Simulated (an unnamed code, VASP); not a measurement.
**One calculation of TiS, two programs**

File INCAR:

```
ALGO = Fast
EDIFF = 1E-6
EDIFFG = -0.01
ENCUT = 600
GGA = PE
IBRION = 2
ISIF = 4
ISMEAR = 0
LASPH = True
LCHARG = False
LREAL = False
LWAVE = False
NELM = 100
NSW = 50
PREC = Accurate
SIGMA = 0.1
```

Contents of KPOINTS:

```
k-points
0
Gamma
  15 15 14
```

The input POSCAR:

```
TiS
1.0
    3.3839947122      0.0000000000      0.0000000000
   -1.6919973561      2.9306253871      0.0000000000
    0.0000000000      0.0000000000      3.3023259357
Ti S
1 1
Direct
    0.6666666667      0.3333333333      0.0000000000
    0.0000000000      0.0000000000      0.5000000000
```

Input for the unnamed code:

```yaml
crystal:
  lattice:
    - [3.3839947122, 0.0, 0.0]
    - [-1.6919973561, 2.9306253871, 0.0]
    - [0.0, 0.0, 3.3023259357]
  atoms:
    - { symbol: Ti, position: [0.6666666667, 0.3333333333, 0.0] }
    - { symbol: S, position: [0.0, 0.0, 0.5] }
basis:
  ecutwfc: 420
kpoints:
  mp_grid: { grid: [15, 15, 14] }
hamiltonian:
  xc: pbe
scf:
  occupations: { method: gaussian, width: 0.1 }
output:
  forces: true
  stress: true
  eigenvalues: true
relax:
  adjacent_minimum: "off"
  f_tol: 0.01
  max_steps: 30
  cell: { stress_tol: 0.1, fix: [volume] }
```

Alike in both runs: task relaxation of shape and atoms at fixed volume; functional PBE; k mesh 15 × 15 × 14; occupations gaussian, width 0.1 eV; no spin polarisation.

```csv
,VASP,unnamed code
version,VASP 6.6.1,unnamed code
potentials or method,"VASP PAW PBE potentials, release 64 (Ti_sv, S)","scalar-relativistic, plane waves, PAW"
plane-wave cutoff (eV),600,420
valence electrons in the cell,18,18
```

|  | VASP | unnamed code | unnamed code less VASP |
| --- | --- | --- | --- |
| gap on the k mesh at the Fermi level, each at its own relaxed structure (eV) | none | none | - |
| relaxed volume (Å³/atom) | 16.37 | 16.37 | 0.000 |
| relaxed cell length with the largest relative difference (Å) | 3.289 | 3.289 | +0.0003 |

A gap of «none» marks a metal or a gap that the smearing closes.

Run times:

|  | unnamed code | VASP |
| --- | --- | --- |
| wall time | 45 s | not given |
| run on | 1 thread | 1 core |
| processor | not recorded | Intel Xeon 6975P-C (Granite Rapids) |
| launch command | `dft run input.yaml --threads 1 --pin off --max-ram 2560MiB --backend cpu --events-out ev --progress --plain --runs-dir out` | `mpirun -np 1 vasp_std > vasp.out` |

Each time is that of a single run on a host shared with other jobs, which can slow it. The unnamed code's time covers its whole relaxation, of 4 steps. The unnamed code was a development build.
